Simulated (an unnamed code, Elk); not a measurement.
**Mg: eigenvalues along the path**

```
Mg
1.0
     3.20927    0.00000    0.00000
    -1.60464    2.77931    0.00000
     0.00000    0.00000    5.21033
Mg
2
Cartesian
  0.0000 1.8529 1.3026
  1.6046 0.9264 3.9077
```

Atom numbers follow the list: Mg1, Mg2.

The cell is COD entry 9008506, as deposited and not checked against the literature; nothing was relaxed.

Level of theory: DFT, PBE, all-electron APW+lo, Dirac cores, scalar-relativistic bands (Elk 11.2.3 with local patches).

Sampling and basis: a Γ-centred 12×12×7 k mesh, Fermi–Dirac smearing of 0.0816 eV, R·Kmax = 8 on the mean sphere radius, lmax = 10, no spin polarisation; local orbitals for empty d or f shells were added to the species files; the unnamed code's LAPW agrees with Elk's plain run of this crystal in finding no gap (where the two part, Elk's levels and gaps are left out).

Path points, in fractions of the reciprocal vectors: Γ (0.000, 0.000, 0.000), M (0.500, 0.000, 0.000), K (0.333, 0.333, 0.000), A (0.000, 0.000, 0.500), L (0.500, 0.000, 0.500), H (0.333, 0.333, 0.500). Levels in eV from the Fermi level; bands 9 to 18, counted from the lowest band of the run. The gap is zero.

```
# k(1/Å) point b9 b10 b11 b12 b13 b14 b15 b16 b17 b18
0.000 Γ -6.84 -1.62 -1.20 10.91 10.91 11.00 11.00 11.80 13.37 14.45
0.075 - -6.82 -1.60 -1.18 10.14 10.43 11.07 11.52 12.15 13.65 14.46
0.151 - -6.75 -1.54 -1.12 9.15 9.93 10.73 12.10 12.56 13.78 14.21
0.226 - -6.64 -1.44 -1.01 8.13 9.48 10.28 12.67 12.69 12.81 13.84
0.301 - -6.49 -1.30 -0.87 7.12 9.06 9.80 11.82 12.32 13.18 13.64
0.377 - -6.30 -1.12 -0.68 6.13 8.67 9.31 10.84 11.70 13.24 13.33
0.452 - -6.06 -0.91 -0.46 5.17 8.33 8.80 9.88 11.04 12.86 13.17
0.527 - -5.78 -0.65 -0.20 4.25 8.02 8.28 8.95 10.41 12.52 12.96
0.603 - -5.46 -0.35 0.09 3.38 7.73 7.74 8.05 9.85 12.21 12.74
0.678 - -5.10 -0.01 0.39 2.57 7.15 7.20 7.51 9.39 11.94 12.55
0.754 - -4.69 0.36 0.62 1.91 6.38 6.54 7.31 9.01 11.72 12.39
0.829 - -4.25 0.45 0.78 1.71 5.60 5.92 7.14 8.72 11.53 12.25
0.904 - -3.76 -0.13 1.24 1.99 4.86 5.29 7.02 8.50 11.38 12.14
0.980 - -3.24 -0.79 1.73 2.42 4.16 4.68 6.93 8.34 11.28 12.07
1.055 - -2.68 -1.45 2.26 2.91 3.52 4.10 6.87 8.25 11.22 12.02
1.130 M -2.08 -2.08 2.68 3.05 3.28 3.70 6.85 8.22 11.20 12.00
1.203 - -2.06 -2.06 2.70 3.07 3.30 3.67 6.44 8.71 10.75 11.53
1.275 - -2.00 -2.00 2.75 3.13 3.35 3.58 5.79 9.60 9.94 10.75
1.348 - -1.91 -1.91 2.84 3.22 3.33 3.44 5.30 9.08 9.94 10.59
1.420 - -1.78 -1.77 2.86 2.97 3.35 3.55 5.07 8.22 9.15 11.64
1.493 - -1.61 -1.60 2.23 3.13 3.52 3.70 5.05 7.40 8.38 12.72
1.565 - -1.40 -1.39 1.53 3.33 3.72 3.88 5.17 6.61 7.65 13.82
1.638 - -1.16 -1.15 0.82 3.56 3.95 4.06 5.36 5.87 6.97 14.93
1.710 - -0.88 -0.86 0.12 3.84 4.17 4.24 5.21 5.62 6.37 16.04
1.783 K -0.56 -0.55 -0.55 4.14 4.14 4.33 4.87 5.92 5.92 16.92
1.855 - -1.21 -0.21 -0.20 3.65 4.20 4.49 5.08 5.77 6.26 16.43
1.928 - -1.83 0.16 0.19 3.07 3.84 4.87 5.44 5.92 6.64 15.87
2.001 - -2.42 0.54 0.62 2.51 3.42 5.28 5.87 6.23 7.05 15.33
2.073 - -2.98 0.89 1.09 1.98 3.04 5.74 6.34 6.62 7.49 14.83
2.146 - -3.50 1.13 1.49 1.59 2.82 6.23 6.85 7.07 7.96 14.36
2.218 - -3.99 1.03 1.14 2.13 2.90 6.76 7.39 7.57 8.46 13.92
2.291 - -4.44 0.60 0.92 2.71 3.26 7.32 7.98 8.09 8.97 13.52
2.363 - -4.85 0.22 0.62 3.32 3.78 7.92 8.60 8.65 9.51 13.15
2.436 - -5.22 -0.13 0.31 3.97 4.37 8.56 9.24 9.26 10.05 12.82
2.508 - -5.56 -0.44 0.01 4.66 5.02 9.23 9.84 9.95 10.60 12.54
2.581 - -5.86 -0.72 -0.27 5.38 5.72 9.94 10.44 10.68 11.12 12.30
2.653 - -6.12 -0.96 -0.51 6.13 6.45 10.69 11.00 11.43 11.54 12.19
2.726 - -6.34 -1.16 -0.72 6.91 7.21 11.42 11.46 11.64 12.20 12.40
2.798 - -6.52 -1.33 -0.89 7.73 7.99 11.55 11.61 12.27 12.73 12.98
2.871 - -6.66 -1.45 -1.03 8.56 8.79 11.44 11.61 12.86 13.09 13.73
2.943 - -6.76 -1.55 -1.13 9.41 9.58 11.35 11.53 12.64 13.92 14.19
3.016 - -6.82 -1.60 -1.19 10.24 10.33 11.26 11.34 12.15 13.63 14.46
3.088 Γ -6.84 -1.62 -1.20 10.91 10.91 11.00 11.00 11.80 13.37 14.45
3.155 - -6.82 -2.02 -0.77 10.92 10.92 11.01 11.01 11.61 13.38 13.92
3.222 - -6.77 -2.55 -0.16 10.96 10.96 11.05 11.05 11.06 13.41 13.61
3.289 - -6.69 -3.05 0.50 10.29 11.03 11.03 11.11 11.11 13.47 13.51
3.356 - -6.57 -3.53 1.18 9.43 11.12 11.12 11.19 11.19 13.52 13.55
3.423 - -6.41 -3.98 1.90 8.53 11.24 11.24 11.28 11.28 13.50 13.50
3.490 - -6.22 -4.40 2.64 7.64 11.37 11.37 11.40 11.40 13.21 13.21
3.557 - -6.00 -4.78 3.41 6.75 11.50 11.50 11.51 11.51 12.98 12.98
3.624 - -5.75 -5.14 4.21 5.88 11.61 11.61 11.61 11.61 12.82 12.82
3.691 A -5.46 -5.46 5.03 5.03 11.65 11.65 11.65 11.65 12.78 12.78
3.766 - -5.44 -5.44 5.05 5.05 11.17 11.17 11.44 11.44 12.76 12.76
3.842 - -5.37 -5.37 5.10 5.10 10.28 10.28 11.04 11.04 12.51 12.51
3.917 - -5.26 -5.26 5.19 5.19 9.31 9.31 10.62 10.62 12.14 12.14
3.993 - -5.12 -5.12 5.30 5.30 8.35 8.35 10.21 10.21 11.74 11.74
4.068 - -4.92 -4.92 5.42 5.42 7.42 7.42 9.84 9.84 11.34 11.34
4.143 - -4.69 -4.69 5.48 5.48 6.62 6.62 9.50 9.50 10.97 10.97
4.219 - -4.41 -4.41 5.15 5.15 6.27 6.27 9.19 9.19 10.63 10.63
4.294 - -4.10 -4.10 4.42 4.42 6.38 6.38 8.91 8.91 10.33 10.33
4.369 - -3.74 -3.74 3.61 3.61 6.63 6.63 8.68 8.68 10.07 10.07
4.445 - -3.34 -3.34 2.82 2.82 6.92 6.92 8.48 8.48 9.86 9.86
4.520 - -2.90 -2.90 2.05 2.05 7.23 7.23 8.31 8.31 9.70 9.70
4.595 - -2.43 -2.43 1.31 1.31 7.53 7.53 8.19 8.19 9.60 9.60
4.671 - -1.92 -1.92 0.62 0.62 7.79 7.79 8.09 8.09 9.56 9.56
4.746 - -1.40 -1.40 -0.02 -0.02 7.97 7.97 8.04 8.04 9.58 9.58
4.821 L -1.04 -1.04 -0.41 -0.41 8.02 8.02 8.03 8.03 9.60 9.60
4.894 - -1.03 -1.03 -0.39 -0.39 7.21 7.21 8.76 8.76 9.62 9.62
4.967 - -0.97 -0.97 -0.33 -0.33 6.36 6.36 9.34 9.34 9.67 9.67
5.039 - -0.88 -0.88 -0.24 -0.24 5.52 5.52 9.70 9.70 9.82 9.82
5.112 - -0.76 -0.76 -0.10 -0.10 4.69 4.69 9.85 9.85 10.09 10.09
5.184 - -0.59 -0.59 0.06 0.06 3.89 3.89 10.01 10.01 10.35 10.35
5.257 - -0.40 -0.40 0.26 0.26 3.13 3.13 10.19 10.19 10.60 10.60
5.329 - -0.17 -0.17 0.48 0.48 2.42 2.42 10.41 10.41 10.85 10.85
5.402 - 0.07 0.07 0.68 0.68 1.82 1.82 10.65 10.65 11.06 11.06
5.474 H 0.24 0.24 0.72 0.72 1.55 1.55 10.85 10.85 11.09 11.09
5.547 - -0.04 -0.04 0.88 0.88 1.73 1.73 10.50 10.50 11.30 11.30
5.619 - -0.57 -0.57 1.23 1.23 2.07 2.07 9.97 9.97 11.64 11.64
5.692 - -1.13 -1.13 1.64 1.64 2.48 2.48 9.44 9.44 12.02 12.02
5.764 - -1.66 -1.66 2.10 2.10 2.93 2.93 8.94 8.94 12.42 12.42
5.837 - -2.17 -2.17 2.59 2.59 3.41 3.41 8.47 8.47 12.86 12.86
5.909 - -2.65 -2.65 3.12 3.12 3.92 3.92 8.04 8.04 13.30 13.30
5.982 - -3.09 -3.09 3.69 3.69 4.44 4.44 7.68 7.68 13.73 13.73
6.054 - -3.50 -3.50 4.30 4.30 4.94 4.94 7.39 7.39 14.04 14.04
6.127 - -3.87 -3.87 4.95 4.95 5.37 5.37 7.24 7.24 14.10 14.10
6.199 - -4.20 -4.20 5.59 5.59 5.66 5.66 7.34 7.34 13.95 13.95
6.272 - -4.49 -4.49 5.64 5.64 6.36 6.36 7.72 7.72 13.75 13.75
6.344 - -4.75 -4.75 5.54 5.54 7.11 7.11 8.29 8.29 13.55 13.55
6.417 - -4.96 -4.96 5.41 5.41 7.90 7.90 8.93 8.93 13.37 13.37
6.489 - -5.14 -5.14 5.28 5.28 8.72 8.72 9.61 9.61 13.21 13.21
6.562 - -5.28 -5.28 5.18 5.18 9.57 9.57 10.29 10.29 13.08 13.08
6.634 - -5.38 -5.38 5.10 5.10 10.42 10.42 10.92 10.92 12.95 12.95
6.707 - -5.44 -5.44 5.05 5.05 11.21 11.21 11.43 11.43 12.84 12.84
6.779 A -5.46 -5.46 5.03 5.03 11.65 11.65 11.65 11.65 12.78 12.78
```

Wall times with 2 atoms in the input: unnamed code, 11 s on one thread (processor not recorded). Time covers all that its run computed. Some hosts were shared with other jobs. The unnamed code was a development build.
